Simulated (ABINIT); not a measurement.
Mg2Ge:

```
Ge Mg
1.0
     0.00000    3.18900    3.18900
     3.18900    0.00000    3.18900
     3.18900    3.18900    0.00000
Ge Mg
1 2
Direct
  0.00000 0.00000 0.00000
  0.75000 0.75000 0.75000
  0.25000 0.25000 0.25000
```

| Quantity | Value |
| --- | --- |
| Program | ABINIT 10.8.3 (patched build) |
| Task | single point |
| Functional | PBE |
| Potentials or basis | JTH PAW PBE v2.0 |
| Cutoff | 599 eV |
| k mesh | 7 × 7 × 7 |
| Occupations | fermi-dirac, width 0.05 eV |
| Spin | no spin polarisation |

On this cell: pressure 0.8 GPa; largest force zero by symmetry; band gap on the k mesh 0.29 eV, indirect (least direct gap 1.05 eV).

The same run follows on a disturbed copy (atoms moved at random, drawn with an rms of 0.05 Å):

```
Ge Mg
1.0
     0.00000    3.18900    3.18900
     3.18900    0.00000    3.18900
     3.18900    3.18900    0.00000
Ge Mg
1 2
Direct
  0.99220 0.99901 0.00850
  0.74735 0.75578 0.74387
  0.24822 0.25064 0.25047
```

Problem. What changes?

Solution. The energy moves by +1.9 meV/atom; pressure 0.9 GPa; largest force 0.222 eV/Å; band gap on the k mesh 0.26 eV, indirect (least direct gap 1.03 eV).

Forces in eV/Å, atoms in the order of the input:
```
Ge  -0.121 -0.094  0.161
Mg   0.079  0.121 -0.124
Mg   0.042 -0.026 -0.037
```

Stress tensor (GPa, compression positive):
```
 0.86  0.08 -0.13
 0.08  0.86 -0.05
-0.13 -0.05  0.85
```

Caveats: an odd mesh through Γ misses points on the zone boundary, where band edges often lie.

Time and hardware: of two timed runs behind this (PBE single point; inputs of 3 atoms), the shorter took 35 s of wall time and the longer 4.7 min, on one thread of Arm Neoverse V1. Launch command: `abinit run.abi > log 2>&1`. The hosts were shared with other jobs, which can slow a run.
